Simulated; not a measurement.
# SnAu: a fit and a missing row

SnAu, P6_3/mmc, a = 4.414 Å, c = 5.670 Å. The structure is a COD entry; whether it is the stable form wasn't checked. The program: PBE, PAW, 420 eV, Γ-centred 12×12×8 mesh on 4 atoms, Gaussian smearing 0.10 eV; no spin polarisation. Shape and atoms are relaxed at each volume; pressure is positive in compression.

| V (Å³/atom) | P (GPa) |
| --- | --- |
| 21.049 | 13.03 |
| 21.766 | 8.78 |
| 22.484 | 5.28 |
| 23.202 | 2.38 |
| 23.919 | -0.03 |
| 24.637 | ? |
| 25.354 | -3.70 |
| 26.311 | -5.46 |

Question: Take V0 = 23.919 Å³/atom, count pressures from its P0 = -0.03 GPa, fit the third-order Birch–Murnaghan form to the other rows, and predict the missing pressure.

Answer: With the Eulerian strain f = ½[(V0/V)^(2/3) − 1] and y = (P − P0)/[3f(1 + 2f)^(5/2)], the form is the line y = B0 + 1.5 B0 (B0′ − 4) f. Rows (f, y): 0.04447, 79.1; 0.03245, 77.3; 0.02105, 75.8; 0.01025, 74.5; -0.01905, 70.8; -0.03078, 68.9. Means f = 0.009732, y = 74.400; Σ(Δf)² = 0.004321, ΣΔfΔy = 0.5715; the slope is their ratio. y = 73.11 + 132.3 f GPa, so B0 = 73.1 GPa and B0′ = 4 + 2 × (132.3)/(3 × 73.11) = 5.21. At V = 24.637, f = -0.00976, y = 71.82 and P = -2.03 GPa. The run gave -2.04 GPa, so the fit is 0.01 GPa too high, within the rms miss on the fitted rows (0.01 GPa).

Spin–orbit coupling is left out, which can shift energies with elements as heavy as these.

Wall times with 4 atoms in the input, where recorded: PBE cell relaxation, 21 s on 2 threads; PBE fixed-volume relaxation (7 runs), 20 to 26 s each on one thread. They ran on Intel Xeon 6975P-C (Granite Rapids). Each time covers all that its run computed. The hosts were shared, and the program was a development build.
